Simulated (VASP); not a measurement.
A calculation with VASP 6.6.1 of NbC (Niobocarbide) (native input, structure from a POSCAR):

File INCAR:

```
PREC = Accurate ; ENCUT = 550
EDIFF = 1E-7 ; ISMEAR = 0
SIGMA = 0.05 ; LREAL = F
LASPH = T ; NELM = 80
ALGO = Normal ; ISIF = 2
LWAVE = F ; LCHARG = F
GGA = PS
```

The input KPOINTS:

```
regular mesh
0
Gamma
  10 10 10
```

File POSCAR:

```
NbC
3.1601
    0.000000000000      0.707113698934      0.707113698934
    0.707113698934      0.000000000000      0.707113698934
    0.707113698934      0.707113698934      0.000000000000
Nb C
1 1
Direct
    0.0000000000      0.0000000000      0.0000000000
    0.5000000000      0.5000000000      0.5000000000
```

Potentials or basis: VASP PAW PBE potentials, release 64 (Nb_sv_GW, C_GW).

Launch:

```bash
$ cat potpaw_PBE.64/Nb_sv_GW/POTCAR potpaw_PBE.64/C_GW/POTCAR > POTCAR
$ mpirun -np 1 vasp_std > vasp.out
```

Task: Write the same calculation in another form: ASE script, structure typed inline.

Result: As run:

run.py

```python
from ase import Atoms
from ase.calculators.vasp import Vasp
from ase.dft.bandgap import bandgap

atoms = Atoms(
    ['Nb', 'C'],
    cell=[[0.0, 2.23455, 2.23455], [2.23455, 0.0, 2.23455], [2.23455, 2.23455, 0.0]],
    scaled_positions=[[0.0, 0.0, 0.0], [0.5, 0.5, 0.5]],
    pbc=True,
)
calc = Vasp(
    directory='calc',
    xc='pbesol',
    pp='PBE',
    setups='gw',
    prec='Accurate',
    encut=550,
    ediff=1e-06,
    ismear=0,
    sigma=0.05,
    lreal=False,
    lasph=True,
    nelm=100,
    algo='Normal',
    isif=2,
    lwave=False,
    lcharg=False,
    kpts=[10, 10, 10],
    gamma=True,
    nbands=16,
)
atoms.calc = calc

print('energy (eV):', atoms.get_potential_energy())
print('free energy (eV):', atoms.get_potential_energy(force_consistent=True))
print('forces (eV/A):')
print(atoms.get_forces())
print('stress (eV/A^3, Voigt):', atoms.get_stress())
print('Fermi level (eV):', calc.get_fermi_level())
gap, top, bottom = bandgap(calc)
print('band gap (eV):', gap, 'from (spin, k, band)', top, 'to', bottom)
```

Potentials or basis: VASP PAW PBE potentials, release 64 (Nb_sv_GW, C_GW).

Run with:

```bash
$ python run.py
```

Both were run:

|  | native input, structure from a POSCAR | ASE script, structure typed inline |
| --- | --- | --- |
| Pressure | -4.9 GPa | -4.9 GPa |
| Band gap on the k mesh | none (metal or under the smearing width) | none (metal or under the smearing width) |

Keys that steer only the numerical path or the files written may differ.

Caveat: the PAW data sets were made with another functional, which shifts forces and pressure a little.

Of two timed runs behind this (PBEsol single point; inputs of 2 atoms), the shorter needed 13 s of wall time and the longer 17 s, on one MPI rank of Intel Xeon Platinum 8259CL (Skylake/Cascade Lake). The hosts were shared, so the times are rough.
